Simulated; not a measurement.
**NaNbN₂: two-dimensional strain map**

These are results of DFT LDA, scalar-relativistic, plane waves, PAW, not measurements. Cutoff 420 eV, Γ-centred 12×12×12 k-points, Gaussian smearing of 0.05 eV. No spin polarisation. Energies are free energies at this smearing, counted from the undisturbed cell; pressure is positive in compression.

The undisturbed cell (as given, not relaxed at this level; it stands at -10.9 GPa, and it needn't be the usual structure):

```yaml
crystal:
  lattice:
    - [1.57207, 0.90763, 5.64426]
    - [-1.57207, 0.90763, 5.64426]
    - [0.00000, -1.81527, 5.64426]
  atoms:
    - { symbol: Na, position: [0.50000, 0.50000, 0.50000] }
    - { symbol: Nb, position: [0.00000, 0.00000, 0.00000] }
    - { symbol: N, position: [0.73215, 0.73215, 0.73215] }
    - { symbol: N, position: [0.26785, 0.26785, 0.26785] }
```

The cell is strained by p along both x and y and by q along z, fractional coordinates fixed. Points are written (p, q).

Energy above the undisturbed cell in meV/atom (a dash: not computed):

```
 p \ q  -0.050  -0.025  0.000  0.025  0.050
-0.050    54.8    29.2   20.0   26.0   46.0
-0.025    -8.0       –      –      –      –
 0.000    -8.7       –    0.0      –   58.3
 0.050   133.4       –  171.4      –  249.5
```

Pressure in GPa:

```
 p \ q  -0.050  -0.025  0.000  0.025  0.050
-0.050    25.9    19.4   13.6    8.5    3.9
-0.025     9.5       –      –      –      –
 0.000    -3.3       –  -10.9      –  -16.7
 0.050   -20.7       –  -25.2      –  -28.4
```

Gap on the k-mesh in eV:

| p \ q | -0.050 | -0.025 | 0.000 | 0.025 | 0.050 |
| --- | --- | --- | --- | --- | --- |
| -0.050 | 1.08 | 0.95 | 0.81 | 0.66 | 0.50 |
| -0.025 | 1.11 | – | – | – | – |
| 0.000 | 1.12 | – | 0.92 | – | 0.68 |
| 0.050 | 0.99 | – | 0.92 | – | 0.74 |

Run times: 12 of the runs behind this (LDA single point; inputs of 4 atoms) needed 8.6 to 13 s of wall time each (median 9.6 s), on one thread (processor not recorded). Launch command: `dft run input.yaml --threads 1 --pin off --max-ram 1228MiB --backend cpu --events-out ev --progress --plain --runs-dir out`. The program was a development build.
